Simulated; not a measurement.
Runs of the program on NiTe2 (Melonite). The structure is trigonal, space group P-3m1 (No. 164). The conventional cell has a = 3.861 Å, b = 3.861 Å, c = 5.297 Å, α = 90.00°, β = 90.00°, γ = 120.00°. Around Te (site symmetry 3m) lie 3 Ni at 2.59 Å. Ni (site symmetry -3m) is surrounded by 6 Te at 2.59 Å.

| level | gap on the mesh (eV) | pressure (GPa) | moment (μB) | relaxed volume (Å³/atom) |
| --- | --- | --- | --- | --- |
| r2SCAN+D3(BJ) | none | 0.0 | 0.21 | 22.41 |
| r2SCAN+rVV10 | none | 0.0 | 0.22 | 22.62 |
| r2SCAN+D3(BJ)-ATM | none | 0.0 | 0.22 | 22.65 |
| r2SCAN | none | 0.0 | (a) | (b) |
| r2SCAN+D4 | none | 0.0 | 0.22 | 22.72 |

Alike in all rows: task relaxation of cell and atoms; potentials or basis built-in PAW; spin collinear, ferromagnetic start; cell relaxed; k mesh 8 × 8 × 5; cutoff (eV) 500; smearing fermi-dirac 0.05 eV.

Task: Fill in the values left out.

Result: (a) 0.00; (b) 23.58.

Caveats: the magnetic or orbital state may not be the lowest; the plane-wave basis is chosen anew once the cell has moved, so the energies of steps on either side of that aren't comparable; the PAW data sets come from PBE, with cores solved anew for the run's functional, which leaves a small shift of forces and pressure; pairwise dispersion overbinds metals, which lowers pressure and volume (some runs); the starting moments weren't kept (some runs); the dispersion damping was fitted for another functional or another form of the correction (some runs).

A k mesh can miss the band edges, and the runs leave out spin-orbit coupling on Te.

A gap of «none» marks a metal or a gap under the smearing width.

Cost: 5 timed runs behind this (inputs of 3 atoms) needed 1.8 to 3.6 min of wall time each (median 2.4 min), on 2 threads of Arm Neoverse V1. For example: r2SCAN+D3(BJ) cell relaxation, 1.8 min; r2SCAN+D4 cell relaxation, 2.3 min; r2SCAN cell relaxation, 3.6 min. Launch command: `dft run input.yaml --threads 2 --pin off --max-ram 5632MiB --backend cpu --events-out ev --progress --plain --runs-dir out`. This isn't a like-for-like benchmark. The hosts were shared with other jobs. The program was a development build.
